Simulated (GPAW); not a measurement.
# ZrC (Fm-3m) in GPAW: further runs

The runs below take ZrC through equation of state, band structure, Fermi surface, density of states, RPA correlation energy, with PBEsol, PBE, AM05, LDA, LDA+U.

All numbers are computed with GPAW 26.7.0; they aren't measurements. Logs are shortened: lines on timing, memory, paths and dates and some standing lists are left out, and cuts for length are marked. The log counts tension as positive stress, the text compression.

## Step 1: The crystal as given

The structure is cubic, space group Fm-3m (No. 225). Conventional cell: a = 4.730 Å, b = 4.730 Å, c = 4.730 Å, α = 90.00°, β = 90.00°, γ = 90.00°. Zr (site symmetry m-3m) has 6 C at 2.37 Å as nearest neighbours. C (site symmetry m-3m) is surrounded by 6 Zr at 2.37 Å.

## Step 2: Equation of state, PBEsol

run.py reads:

```python
from ase import Atoms
from ase.eos import EquationOfState
from ase.io import Trajectory
from ase.units import GPa
from gpaw import GPAW, PW, setup_paths

setup_paths.insert(0, '.')

atoms = Atoms(['Zr', 'C'],
              cell=[[0.0, 2.365, 2.365],
                    [2.365, 0.0, 2.365],
                    [2.365, 2.365, 0.0]],
              scaled_positions=[[0.5, 0.5, 0.5],
                                [0.0, 0.0, 0.0]],
              pbc=True)

traj = Trajectory('eos.traj', 'w')
volumes, energies = [], []
for x in [0.94, 0.96, 0.98, 1.0, 1.02, 1.04, 1.06]:
    a = atoms.copy()
    a.set_cell(atoms.cell * x**(1 / 3), scale_atoms=True)
    calc = GPAW(mode=PW(800),
                xc='PBEsol',
                kpts={'size': (8, 8, 8), 'gamma': True},
                occupations={'name': 'fermi-dirac', 'width': 0.05},
                nbands=18,
                convergence={'density': 1e-05, 'energy': 1e-05},
                maxiter=150,
                txt=f'eos-{x:.2f}.txt')
    a.calc = calc
    energies.append(a.get_potential_energy(force_consistent=True))
    volumes.append(a.get_volume())
    p = -a.get_stress()[:3].mean() / GPa
    calc.write(f'eos-{x:.2f}.gpw')
    traj.write(a)
    print(f'{x:.2f} {volumes[-1]:10.4f} A^3 {energies[-1]:14.6f} eV {p:9.3f} GPa', flush=True)

v0, e0, B = EquationOfState(volumes, energies, eos='birchmurnaghan').fit()
print(f'V0 = {v0:.4f} A^3, E0 = {e0:.6f} eV, B0 = {B / GPa:.2f} GPa')
```

Potentials or basis: PAW data sets generated in the run's folder for this functional, pw.

On the command line:

```
$ gpaw-setup -f PBEsol C Zr
$ OMP_NUM_THREADS=1 python run.py
```

The log of the run:

```text
__  _  _
 | _ |_)|_||  |
 |__||  | ||/\| - 26.7.0

Input parameters:
  mode=PW(ecut=800.0),
  convergence={'density': 1e-05, 'energy': 1e-05},
  kpts=MonkhorstPack(size=(8, 8, 8), gamma=True),
  maxiter=150,
  nbands=18,
  occupations=Occupations(name='fermi-dirac', width=0.05),
  xc=XC(name='PBEsol')

Diagonalizing LCAO Hamiltonian
Converting LCAO to pw mode

               Zr

       C

Atoms  # Å, Bohr magnetons
|   | symbol |        x |        y |        z |    initial magnetic moments |
|---|--------|----------|----------|----------|-----------------------------|
| 0 |     Zr | 2.316721 | 2.316721 | 2.316721 | ( 0.0000,  0.0000,  0.0000) |
| 1 |      C | 0.000000 | 0.000000 | 0.000000 | ( 0.0000,  0.0000,  0.0000) |

Unit cell  # Å
| periodic |        x |        y |        z |  lengths |    angles |
|----------|----------|----------|----------|----------|-----------|
|      yes | 0.000000 | 2.316721 | 2.316721 | 3.276338 | 60.000000 |
|      yes | 2.316721 | 0.000000 | 2.316721 | 3.276338 | 60.000000 |
|      yes | 2.316721 | 2.316721 | 0.000000 | 3.276338 | 60.000000 |

Number of symmetries: 48
Symmetry operations  # r_c * U_cc + t_c -> r_c
|    | kind |            matrix            |
|----|------|------------------------------|
|  0 |  σ   |  1, 0, 0,  1, 0,-1,  1,-1, 0 |
|  1 |  C2  |  1, 0, 0,  1,-1, 0,  1, 0,-1 |
|  2 |  E   |  1, 0, 0,  0, 1, 0,  0, 0, 1 |
|  3 |  σ   |  1, 0, 0,  0, 0, 1,  0, 1, 0 |
|  4 |  C4  |  1, 0,-1,  1, 0, 0,  1,-1, 0 |
|  5 |  S6  |  1, 0,-1,  1,-1, 0,  1, 0, 0 |
|  6 |  σ   |  1, 0,-1,  0, 1,-1,  0, 0,-1 |
|  7 |  C3  |  1, 0,-1,  0, 0,-1,  0, 1,-1 |
|  8 |  S6  |  1,-1, 0,  1, 0, 0,  1, 0,-1 |
|  9 |  C4  |  1,-1, 0,  1, 0,-1,  1, 0, 0 |
| 10 |  C3  |  1,-1, 0,  0,-1, 1,  0,-1, 0 |
| 11 |  σ   |  1,-1, 0,  0,-1, 0,  0,-1, 1 |
| 12 |  σ   |  0, 1, 0,  1, 0, 0,  0, 0, 1 |
| 13 |  C4  |  0, 1, 0,  0, 1,-1, -1, 1, 0 |
| 14 |  C3  |  0, 1, 0,  0, 0, 1,  1, 0, 0 |
| 15 |  S6  |  0, 1, 0, -1, 1, 0,  0, 1,-1 |
| 16 |  C2  |  0, 1,-1,  1, 0,-1,  0, 0,-1 |
| 17 |  σ   |  0, 1,-1,  0, 1, 0, -1, 1, 0 |
| 18 |  S4  |  0, 1,-1,  0, 0,-1,  1, 0,-1 |
| 19 |  C4  |  0, 1,-1, -1, 1, 0,  0, 1, 0 |
| 20 |  C3  |  0, 0, 1,  1, 0, 0,  0, 1, 0 |
| 21 |  σ   |  0, 0, 1,  0, 1, 0,  1, 0, 0 |
| 22 |  S6  |  0, 0, 1,  0,-1, 1, -1, 0, 1 |
| 23 |  C4  |  0, 0, 1, -1, 0, 1,  0,-1, 1 |
| 24 |  S4  |  0, 0,-1,  1, 0,-1,  0, 1,-1 |
| 25 |  C3  |  0, 0,-1,  0, 1,-1,  1, 0,-1 |
| 26 |  C2  |  0, 0,-1,  0,-1, 0, -1, 0, 0 |
| 27 |  S6  |  0, 0,-1, -1, 0, 0,  0,-1, 0 |
| 28 |  S4  |  0,-1, 1,  1,-1, 0,  0,-1, 0 |
| 29 |  C4  |  0,-1, 1,  0, 0, 1, -1, 0, 1 |
| 30 |  C2  |  0,-1, 1,  0,-1, 0,  1,-1, 0 |
| 31 |  σ   |  0,-1, 1, -1, 0, 1,  0, 0, 1 |
| 32 |  C3  |  0,-1, 0,  1,-1, 0,  0,-1, 1 |
| 33 |  S6  |  0,-1, 0,  0, 0,-1, -1, 0, 0 |
| 34 |  S4  |  0,-1, 0,  0,-1, 1,  1,-1, 0 |
| 35 |  C2  |  0,-1, 0, -1, 0, 0,  0, 0,-1 |
| 36 |  C2  | -1, 1, 0,  0, 1, 0,  0, 1,-1 |
| 37 |  S6  | -1, 1, 0,  0, 1,-1,  0, 1, 0 |
| 38 |  S4  | -1, 1, 0, -1, 0, 1, -1, 0, 0 |
| 39 |  C3  | -1, 1, 0, -1, 0, 0, -1, 0, 1 |
| 40 |  S6  | -1, 0, 1,  0, 0, 1,  0,-1, 1 |
| 41 |  C2  | -1, 0, 1,  0,-1, 1,  0, 0, 1 |
| 42 |  C3  | -1, 0, 1, -1, 1, 0, -1, 0, 0 |
| 43 |  S4  | -1, 0, 1, -1, 0, 0, -1, 1, 0 |
| 44 |  C2  | -1, 0, 0,  0, 0,-1,  0,-1, 0 |
| 45 |  i   | -1, 0, 0,  0,-1, 0,  0, 0,-1 |
| 46 |  σ   | -1, 0, 0, -1, 1, 0, -1, 0, 1 |
| 47 |  C2  | -1, 0, 0, -1, 0, 1, -1, 1, 0 |

BZ-sampling:
  Number of BZ points: 512
  Number of IBZ points: 29

  Monkhorst-Pack size: [8, 8, 8]
  Monkhorst-Pack shift: [0.0625, 0.0625, 0.0625]

K-points  # in reciprocal-cell coordinates
|     |                                coordinates |     weight |
|-----|--------------------------------------------|------------|
|   0 | (  0.00000000,   0.00000000,   0.00000000) | 0.00195312 |
|   1 | (  0.12500000,   0.12500000,   0.00000000) | 0.01171875 |
|   2 | (  0.12500000,   0.12500000,   0.12500000) | 0.01562500 |
|   3 | (  0.25000000,   0.12500000,   0.12500000) | 0.02343750 |
|   4 | (  0.25000000,   0.25000000,   0.00000000) | 0.01171875 |
|   5 | (  0.25000000,   0.25000000,   0.12500000) | 0.04687500 |
|   6 | (  0.25000000,   0.25000000,   0.25000000) | 0.01562500 |
|   7 | (  0.37500000,   0.25000000,  -0.37500000) | 0.04687500 |
|   8 | (  0.37500000,   0.25000000,   0.12500000) | 0.04687500 |
|   9 | (  0.37500000,   0.25000000,   0.25000000) | 0.04687500 |
| ... |                                            |            |
|  28 | (  0.50000000,   0.50000000,   0.50000000) | 0.00781250 |

Plane wave coefficients: 1303
Cutoff: 800.0 eV

Spin-components: 1 (collinear spins)
Bands:           18
Projectors:      11
Spin-degeneracy: 2
Datatype:        complex128

Parallelization:
  kpt:    1
  domain: 1
  band:   1

Density:
  Valence electrons: 16.0
  Components: 1
  Grid points: [24 24 24]
  Charge: 0.0  # |e|

Potential:
  Grid points: [24 24 24]

species:
  Zr:
    name:    Zirconium
    Z:       40.0
    valence: 12
    core:    28
    charge:  0.0  # [|e|]
    compensation charges:
      type: gauss
      rc: 0.40  # [Å]
      lmax: 2
    cutoffs:
      filter: 2.39  # [Å]
      core: 1.59  # [Å]
    projectors
    | kind |    occ | energy [eV] | rcut [Å] |
    |------|--------|-------------|----------|
    |   4s |  2.000 |     -54.429 |    1.323 |
    |   5s |  2.000 |      -4.463 |    1.323 |
    |   4p |  6.000 |     -32.434 |    1.334 |
    |   5p |  0.000 |      -1.454 |    1.334 |
    |   4d |  2.000 |      -3.613 |    1.244 |
    |    d |        |      23.598 |    1.244 |

    Using partial waves for Zr as LCAO basis

  C:
    name:    Carbon
    Z:       6.0
    valence: 4
    core:    2
    charge:  0.0  # [|e|]
    compensation charges:
      type: gauss
      rc: 0.20  # [Å]
      lmax: 2
    cutoffs:
      filter: 1.14  # [Å]
      core: 1.14  # [Å]
    projectors
    | kind |    occ | energy [eV] | rcut [Å] |
    |------|--------|-------------|----------|
    |   2s |  2.000 |     -13.648 |    0.635 |
    |   2p |  2.000 |      -5.232 |    0.635 |
    |    s |        |      13.563 |    0.635 |
    |    p |        |      21.979 |    0.635 |
    |    d |        |       0.000 |    0.635 |

    Using partial waves for C as LCAO basis

Reference energy: -98860.812846  # eV

eigensolver:
  PPCG
  Converge bands: occupied
  niter=2

density mixing:
  MSR1-Mixer
  Pratt-step length: 0.05
  Maximum mixing coefficient: 0.75
  Old densities: 10
  SVD Regularization: 0.005
  Good broyden scale: 1.0
  Trust region scale: 1.0
  Backstep threshold: 4.0
  History deletion threshold: 6.0
  Fourier metric: weight=20.0, sigma=0.015

occupation numbers:
  Fermi-Dirac:
    width: 0.0500  # eV

poisson solver:
  ecut: 6400.0  # eV

xc functional:
  name: PBEsol with 2 nearest neighbor stencil

convergence criteria:
- Maximum integral of absolute [dens]ity change: 1e-05 electrons / valence electron
- Maximum [total energy] change in last 3 cyles: 1e-05 eV / valence electron
- Maximum integral of absolute [eigenst]ate change: 4e-08 eV^2 / valence electron
maximum number of iterations: 150

SCF iterations
|iter     | |      energy | eigst |  dens |
|---------|-|-------------|-------|-------|
|iter:   1| |  -21.198610 | -0.00 |       |
|iter:   2| |  -20.643152 | -1.73 | -0.82 |
|iter:   3| |  -19.470039 | -1.16 | -0.90 |
|iter:   4| |  -19.475073 | -3.20 | -1.64 |
|iter:   5| |  -19.479614 | -3.31 | -1.85 |
|iter:   6| |  -19.479568 | -5.13 | -3.11 |
|iter:   7| |  -19.479568c| -6.52 | -3.76 |
|iter:   8| |  -19.479568c| -7.94c| -4.22 |
|iter:   9| |  -19.479568c| -9.09c| -5.43c|

Converged in 9 steps
Energy contributions relative to reference atoms: (reference = -98860.812846)

Energy contributions:
  Kinetic:          16.557219
  Coulomb:         -17.712278
  Zero:              0.373541
  External:          0.000000
  Xc:              -18.696626
  Entropy:          -0.002849
  Spinorbit:         0.000000
  ----------------------------
  Free energy:     -19.480992
  Extrapolated:    -19.479568

dipole moment: (-9.217426, -9.217426, -9.217426)  # |e|*Ang

Fermi level: 10.844
Eigenvalues  # (at kpt = [0.000, 0.000, 0.000])
| band index |      eig [eV] | occ [0-2] |
|------------|---------------|-----------|
|          0 |       -36.934 |     2.000 |
|          1 |       -14.650 |     2.000 |
|          2 |       -14.650 |     2.000 |
|          3 |       -14.650 |     2.000 |
|          4 |        -0.546 |     2.000 |
|          5 |        11.854 |     0.000 |
|          6 |        11.854 |     0.000 |
|          7 |        11.854 |     0.000 |
|          8 |        11.956 |     0.000 |
|          9 |        11.956 |     0.000 |
|         10 |        11.956 |     0.000 |
|         11 |        13.818 |     0.000 |
|         12 |        13.818 |     0.000 |
|        ... |               |           |
|         17 |        34.092 |     0.000 |

No gap
No difference between direct/indirect transitions

Stress tensor  # eV/Ang^3
|         x |         y |         z |
|-----------|-----------|-----------|
| -0.029049 |  0.000000 |  0.000000 |
|  0.000000 | -0.029049 | -0.000000 |
|  0.000000 | -0.000000 | -0.029049 |

# Writing to eos-0.94.gpw (mode='')
```

Run time: 58 s. Hardware: 1 thread of Intel Xeon 6975P-C (Granite Rapids), shared host; peak memory 0.25 GiB.

What came out:

```
Equilibrium volume                      : 12.68 Å³/atom
Bulk modulus                            : 236 GPa
Pressure derivative of the bulk modulus : 4.0
```

Energy against volume, from the lowest point:
```csv
volume (Å³/atom),energy (meV/atom)
12.434,3.67
12.699,0.00
12.963,4.42
13.228,16.11
13.493,34.36
13.757,58.52
14.022,88.01
```

## Step 3: Band structure, PBE, spin-orbit coupling, no magnetisation

run.py reads:

```python
import numpy as np
from ase.dft.bandgap import bandgap
from ase.io import read, write
from ase.units import GPa
from gpaw import GPAW, PW
from gpaw.spinorbit import soc_eigenstates

atoms = read('ZrC.cif')

calc = GPAW(mode=PW(800),
            xc='PBE',
            kpts={'size': (8, 8, 8), 'gamma': True},
            occupations={'name': 'fermi-dirac', 'width': 0.05},
            nbands=18,
            convergence={'density': 1e-05, 'energy': 1e-05},
            maxiter=150,
            txt='gpaw.txt')
atoms.calc = calc
energy = atoms.get_potential_energy()
forces = atoms.get_forces()
stress = atoms.get_stress()
calc.write('gs.gpw')
write('result.traj', atoms)
print(f'Energy: {energy:.6f} eV')
print('Forces (eV/A):')
print(forces.round(4))
print('Stress (GPa):', (stress / GPa).round(3))
print('Fermi level:', round(calc.get_fermi_level(), 4), 'eV')
print(f'Gap: {bandgap(calc)[0]:.4f} eV, direct: {bandgap(calc, direct=True)[0]:.4f} eV')

path = atoms.cell.bandpath('GXWKGLUWLK,UX', npoints=100, eps=1e-4)
bs_calc = calc.fixed_density(kpts=path, symmetry='off', nbands=27,
                             convergence={'bands': 'CBM+6.0', 'eigenstates': 1e-6}, txt='bands.txt')
bs = bs_calc.band_structure()
bs.write('bs.json')
print(f'Gap on the path: {bandgap(bs_calc)[0]:.4f} eV')

soc = soc_eigenstates(bs_calc, theta=54.7, phi=45)
np.savetxt('soc_bands.dat', soc.eigenvalues(), fmt='%.4f')
mesh = soc_eigenstates('gs.gpw', theta=54.7, phi=45)
np.savetxt('soc_mesh.dat', mesh.eigenvalues(), fmt='%.4f')
print('Fermi level with spin-orbit coupling:', round(mesh.fermi_level, 4), 'eV')
```

ZrC.cif reads:

```cif
data_ZrC
_cell_length_a 3.34461508
_cell_length_b 3.34461508
_cell_length_c 3.34461508
_cell_angle_alpha 60.00000000
_cell_angle_beta 60.00000000
_cell_angle_gamma 60.00000000
_space_group_name_H-M_alt 'P1'
_space_group_name_Hall 'P 1'
_space_group_IT_number 1
loop_
_space_group_symop_operation_xyz
'x,y,z'
loop_
_atom_site_label
_atom_site_type_symbol
_atom_site_symmetry_multiplicity
_atom_site_Wyckoff_symbol
_atom_site_fract_x
_atom_site_fract_y
_atom_site_fract_z
_atom_site_occupancy
Zr1 Zr 1 a 0.5000000000 0.5000000000 0.5000000000 1
C1 C 1 a 0.0000000000 0.0000000000 0.0000000000 1
```

Potentials or basis: GPAW PAW data sets (gpaw-data 1.2.1), pw.

On the command line:

```
$ OMP_NUM_THREADS=1 python run.py
```

Run time: 25 s. Hardware: 1 thread of Intel Xeon 6975P-C (Granite Rapids), shared host; peak memory 0.31 GiB.

It converged, with:

| Property | Result |
| --- | --- |
| Free energy | -18.3947 eV |
| Pressure | -3.9 GPa |
| Band gap along the path | none (metal or under the smearing width) |

Levels at the corners of the path, in eV from the Fermi level:
```csv
point,band 13,band 14,band 15,band 16,band 17,band 18,band 19,band 20
Γ,0.99,0.99,0.99,0.99,1.10,1.10,1.10,1.10
X,-1.65,-1.65,0.03,0.03,0.15,0.15,4.39,4.39
W,-2.36,-2.36,-2.21,-2.21,3.26,3.26,3.28,3.28
K,-2.24,-2.24,-1.49,-1.49,1.53,1.53,4.81,4.81
Γ,0.99,0.99,0.99,0.99,1.10,1.10,1.10,1.10
L,-2.82,-2.82,-2.80,-2.80,4.43,4.43,4.44,4.44
U,-2.24,-2.24,-1.49,-1.49,1.53,1.53,4.81,4.81
W,-2.36,-2.36,-2.21,-2.21,3.26,3.26,3.28,3.28
L,-2.82,-2.82,-2.80,-2.80,4.43,4.43,4.44,4.44
K,-2.24,-2.24,-1.49,-1.49,1.53,1.53,4.81,4.81
U,-2.24,-2.24,-1.49,-1.49,1.53,1.53,4.81,4.81
X,-1.65,-1.65,0.03,0.03,0.15,0.15,4.39,4.39
```

Caveat: spin-orbit coupling was added after a scalar SCF, so levels and gaps hold it while energy, forces, pressure and moments don't; this program's spin-orbit splittings come out too wide for heavy elements.

(Continued in part 2 of 3.)
